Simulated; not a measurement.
Density of states of SrCu2Ge2 (I4/mmm, a = 4.293 Å, b = 4.293 Å, c = 10.287 Å, α = 90.00°, β = 90.00°, γ = 90.00°), in states per eV and primitive cell, averaged over bins of 0.4 eV. Method: DFT PBE, scalar-relativistic, plane waves, PAW.

Plane waves to 420 eV, a k mesh through Γ of 12×12×12 on the computed 5-atom cell and Gaussian smearing (0.10 eV); no spin polarisation.

The cell is relaxed at this level. The states (both spins) are summed by tetrahedra on a 18×18×18 mesh at the self-consistent density. Energies are bin centres; the table starts no lower than −8 eV and ends at 6 eV, or lower where the solved bands end.

It is a metal at this level.

```csv
E − E_F (eV),total,Cu 3d,Ge 4p,Cu 4s,Ge 4s
-7.85,1.72,0.14,0.23,0.17,1.15
-7.45,1.12,0.13,0.12,0.03,0.82
-7.05,0.00,0.00,0.00,0.00,0.00
-6.65,0.00,0.00,0.00,0.00,0.00
-6.25,0.00,0.00,0.00,0.00,0.00
-5.85,0.00,0.00,0.00,0.00,0.00
-5.45,0.00,0.00,0.00,0.00,0.00
-5.05,0.70,0.16,0.35,0.13,0.02
-4.65,3.46,0.93,1.69,0.56,0.11
-4.25,3.02,1.25,1.24,0.33,0.07
-3.85,4.23,2.84,1.08,0.16,0.05
-3.45,13.34,10.98,2.01,0.16,0.04
-3.05,18.90,17.47,0.97,0.12,0.10
-2.65,10.09,8.95,0.80,0.10,0.12
-2.25,1.59,0.94,0.41,0.05,0.11
-1.85,3.97,2.13,1.17,0.22,0.25
-1.45,2.83,0.86,1.50,0.11,0.14
-1.05,3.04,0.70,1.82,0.10,0.12
-0.65,2.72,0.55,1.68,0.07,0.11
-0.25,1.96,0.34,1.20,0.05,0.09
0.15,1.59,0.23,0.98,0.04,0.07
0.55,1.49,0.19,0.88,0.07,0.05
0.95,1.04,0.11,0.61,0.07,0.03
1.35,0.94,0.09,0.50,0.08,0.06
1.75,2.11,0.11,0.91,0.15,0.23
2.15,1.64,0.08,0.68,0.12,0.16
2.55,1.62,0.06,0.52,0.26,0.13
2.95,1.91,0.06,0.46,0.37,0.13
3.35,2.49,0.05,0.37,0.50,0.12
3.75,3.16,0.05,0.39,0.47,0.11
4.15,3.15,0.04,0.42,0.34,0.12
4.55,3.48,0.04,0.43,0.29,0.13
4.95,3.63,0.03,0.45,0.28,0.09
```

The columns after the total are the main Löwdin projections on the occupied valence shells of the potentials; 3 others are left out. The rest of the total lies in those, in shells that are empty in the free atom, which aren't projected, and between the atoms.

Whether SrCu2Ge2 exists in this form wasn't checked.

Cost: 1 run of about 4 core-minutes, on AMD EPYC 7R43 (Zen 3) (shared hosts).